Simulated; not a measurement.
# CoN at several levels of theory

One geometry, relaxed with PBE, and single points on it; plane waves with PAW potentials, scalar-relativistic unless the row names spin-orbit coupling. Collinear spin, which adds to the cost, in r2SCAN; no spin polarisation in PBE, LDA. Meshes are on the primitive cell of 2 atoms. Gaps are the least over mesh and band path; pressure is positive in compression. Smearing is Gaussian, 0.10 eV.

```yaml
crystal:
  lattice:
    - [0.00000, 2.12400, 2.12400]
    - [2.12400, 0.00000, 2.12400]
    - [2.12400, 2.12400, 0.00000]
  atoms:
    - { symbol: Co, position: [0.00000, 0.00000, 0.00000] }
    - { symbol: N, position: [0.25000, 0.25000, 0.25000] }
```

```json
{"level": "PBE", "cutoff (eV)": "420", "k mesh": "18×18×18", "gap (eV)": "0", "pressure (GPa)": "0.0", "largest moment (μB)": "0.00", "rough cost with bands (core-min)": "0.6"}
```

Q: What do r2SCAN, LDA give on the same cell?

A:
```tsv
level	cutoff (eV)	k mesh	gap (eV)	pressure (GPa)	largest moment (μB)	rough cost with bands (core-min)
r2SCAN	500	18×18×18	0	-3.5	0.67	2
LDA	420	18×18×18	0	-16.1	0.00	0.6
```

The state reached may not be the lowest one. The cell holds one magnetic atom, so it can only be ferromagnetic; an antiferromagnetic order may lie lower. Spin polarisation was left out for CoN (a zero moment there is imposed), and a magnetic state may lie lower.

Hardware for the timed runs behind this: one thread of Arm Neoverse V1. The hosts were shared with other jobs. The program was a development build.
